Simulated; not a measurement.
# TiAu (P-6m2): further runs, part 2 of 2

### Step 3. Relaxation of cell and atoms, PBEsol, target pressure 20 GPa, at which the enthalpy is minimised

Input file input.yaml:

```yaml
crystal:
  lattice:
    - [2.9864759274, 0.0, 0.0]
    - [-1.4932379637, 2.5863640209, 0.0]
    - [0.0, 0.0, 4.554018]
  atoms:
    - { symbol: Au, position: [0.3333333333, 0.6666666667, 0.5] }
    - { symbol: Ti, position: [0.0, 0.0, 0.0] }
hamiltonian:
  xc: pbesol
  pseudopotentials: { kind: paw }
kpoints:
  mp_grid: { grid: [10, 10, 6] }
scf:
  occupations: { method: fermi_dirac, width: 0.05 }
output:
  forces: true
  stress: true
  eigenvalues: true
relax:
  f_tol: 0.01
  max_steps: 40
  cell: { stress_tol: 0.05, p_target: 20.0 }
```

Potentials or basis: built-in PAW.

Run with:

```console
$ dft run input.yaml --threads 2 --pin off --max-ram 5632MiB --backend cpu --events-out ev --progress --plain --runs-dir out
```

Log:

```text
Warning: RAYON_NUM_THREADS=2 ignored (pool sized by the plan → 2); use --threads N
Engine: dft, x86_64-unknown-linux-gnu
Pseudopotentials: kind: paw
Pseudopotential: Au, paw, valence charge 19, recommended cutoff 420 eV (normal), Au.paw
Pseudopotential: Ti, paw, valence charge 12, recommended cutoff 420 eV (normal), Ti.paw
Functional definition: PBEsol
  exchange = pbesol_x
  correlation = pbesol_c
Crystal: 2 atoms, lattice volume = 35.176 Å³
Basis set: ecut = 420 eV, 675 PW (Γ), exchange–correlation on 40×40×64 points (8 copies of the dense FFT grid, shifted against one another)
Bands: 20, of which v1, the nominal top of the filled ones, is band 16 counted from 1 (15 counted from 0)
Symmetry: 12 space group operations
Space group: P-6m2 (ITA 187), of the structure as read, at distance tolerance 3.3e-5 Å
k-points: 56 of 600 (time reversal used)
Non-local potential: Au, projectors of the file, l = 0: 3, l = 1: 2, l = 2: 2, l = 3: 1
Non-local potential: Ti, projectors of the file, l = 0: 3, l = 1: 2, l = 2: 3, l = 3: 1
PAW form: soft (Blöchl's): semilocal exchange-correlation on the pseudo side does not see the compensation charge
PAW frozen core: Au, regenerated for the run's functional, and the local potential with it (the file was generated under x = pbe(κ = 0.804, μ = 0.2195149727645171), c = pbe(β = 0.06672455060314922))
[... 105 lines left out ...]
  E_kinetic    = 883.824509
  E_local      = -2442.730740  (includes V_loc(G=0)·N_el)
  E_nonlocal   = 84.970570
  E_hartree    = 1051.836811
  E_xc         = -326.975620
  E_vxc        = -401.062302  (∫ρ·V_xc dr)
  E_paw        = -10587.562948  (= ΣΔE_a)
  E_vpaw       = -533.287732  (= ΣTr[D̂ρ^β])
  E_aug_tail   = 0.001439  (compensation charges beyond the density's cutoff)
  E_ewald      = -4144.975142
  E_core_change = 0.448863  (= ΣΔE_core)
  E_smearing   = -0.021253  (= −TS)
  E_closure    = -0.000000  (closes the sum)
  Σ components = -15481.183510   (vs F -15481.183510, Δ=0.00e0)
--- Forces (eV/Å), atoms counted from 1 ---
  atom   1  Au     0.00000000    -0.00000000     0.00000000
  atom   2  Ti    -0.00000000    -0.00000000     0.00000000
  max |Σ_I F_I| component: 2.22e-16 eV/Å
--- Stress (GPa, compression-positive) ---
       20.008054       0.000000       0.000000
       -0.000000      20.008054       0.000000
        0.000000       0.000000      20.035098
  P = ⅓ Tr σ = 20.0171 GPa (200.171 kbar)
--- Band table (eV; the first three rows and the last of 56) ---
  k-point 0: bands = ["-86.2219", "-37.6896", "-37.4369", "-37.4369", "-35.9360", "-12.4143", "-11.8340", "-11.8340", "10.2977", "13.2788", "14.8557", "14.8557", "16.4839", "16.4839", "19.0176", "19.8588", "21.4481", "21.4481", "23.3511", "23.3511"]
  k-point 1: bands = ["-86.2219", "-37.6925", "-37.4369", "-37.4369", "-35.9324", "-12.4212", "-11.8341", "-11.8341", "10.4581", "13.4238", "14.8428", "14.8428", "16.4770", "16.4770", "18.1365", "19.9061", "21.5036", "21.5036", "23.3574", "23.3574"]
  k-point 2: bands = ["-86.2218", "-37.6982", "-37.4369", "-37.4369", "-35.9251", "-12.4350", "-11.8342", "-11.8342", "10.7997", "13.9249", "14.8187", "14.8187", "16.4601", "16.4601", "16.5055", "19.8482", "21.6330", "21.6330", "23.3504", "23.3504"]
  k-point 55: bands = ["-86.2046", "-37.6563", "-37.6508", "-37.6042", "-35.7660", "-12.4899", "-12.3300", "-12.2663", "13.8979", "14.2534", "14.6035", "14.9398", "15.0047", "19.7697", "20.0145", "20.5439", "20.8446", "23.1784", "24.8064", "27.1501"]
--- Relaxed structure (6 steps of the walk, 6 accepted, 1 SCFs on fresh bases) ---
  F+E_penalty+E_count = -15481.18351045 eV   max|allowed force component| = 3.701e-17 eV/Å   (the final SCF, on the basis selected at the relaxed cell)
  cell:  # Å, volume = 29.6937 Å³
    - [2.762844578070502, 4.681163023402944e-34, 0.0]
    - [-1.381422289035251, 2.3926935913171534, 0.0]
    - [0.0, 0.0, 4.491809397226863]
  atoms:
    - { symbol: Au, position: [0.3333333333333333, 0.6666666666666666, 0.5] }
    - { symbol: Ti, position: [0.0, -2.7755575615628914e-17, 0.0] }
```

Wall time 14 s (2 threads of AMD EPYC 7R43 (Zen 3), shared host); peak memory 0.42 GiB.

Results:

```yaml
Free_energy: -15481.1835 eV
Relaxed_volume: 14.85 Å³/atom
Relaxed_cell: a = 2.763 Å, b = 2.763 Å, c = 4.492 Å, α = 90.00°, β = 90.00°, γ = 120.00°
Space_group_after_relaxing_to_0.05_Å: P-6m2 (No. 187)
Energy_change_on_relaxing_the_enthalpy_is_what_falls: +66.7 meV/atom
Ionic_steps: 7
Pressure_after_relaxing: 20.0 GPa
Band_gap_on_the_k_mesh: none (metal or under the smearing width)
```

The path:
| step | energy change (eV) | largest force (eV/Å) | volume (Å³) |
| --- | --- | --- | --- |
| 1 | 0.0000 | 0.0000 | 35.18 |
| 2 | 0.0947 | 0.0000 | 30.34 |
| 3 | 0.1525 | 0.0000 | 29.63 |
| 4 | 0.1895 | 0.0000 | 29.31 |
| 5 | 0.1355 | 0.0000 | 29.67 |
| 6 | 0.1322 | 0.0000 | 29.69 |
| 7 | 0.1335 | 0.0000 | 29.69 |

Final structure:
```cif
data_structure
_symmetry_space_group_name_H-M 'P 1'
_symmetry_Int_Tables_number 1
_cell_length_a 2.7628
_cell_length_b 2.7628
_cell_length_c 4.4918
_cell_angle_alpha 90.000
_cell_angle_beta 90.000
_cell_angle_gamma 120.000
_cell_volume 29.69
loop_
_atom_site_label
_atom_site_type_symbol
_atom_site_fract_x
_atom_site_fract_y
_atom_site_fract_z
_atom_site_occupancy
Au1 Au 0.33333 0.66667 0.50000 1
Ti1 Ti 0.00000 0.00000 0.00000 1
```

Levels at points of the mesh, in eV from the Fermi level:
| k point | band 12 | band 13 | band 14 | band 15 | band 16 | band 17 | band 18 | band 19 | band 20 |
| --- | --- | --- | --- | --- | --- | --- | --- | --- | --- |
| (0.00, 0.00, 0.00) | -5.51 | -3.88 | -3.88 | -1.35 | -0.50 | 1.09 | 1.09 | 2.99 | 2.99 |
| (0.00, 0.00, -0.50) | -5.56 | -5.18 | -3.91 | -3.91 | -0.56 | 1.35 | 1.35 | 2.97 | 2.97 |
| (0.00, -0.50, 0.00) | -4.66 | -2.50 | -2.33 | -1.02 | -0.63 | 1.69 | 2.89 | 4.25 | 5.14 |
| (0.00, -0.50, -0.50) | -4.39 | -2.33 | -1.89 | -1.34 | 1.03 | 1.18 | 1.93 | 3.45 | 4.26 |

Caveat: the volume moved by over 15 %; the plane-wave basis is chosen anew once the cell has moved, so the energies of steps on either side of that aren't comparable; the PAW data sets come from PBE, with cores solved anew for the run's functional, which leaves a small shift of forces and pressure. The run has no spin-orbit coupling, so splittings on Au are missing.
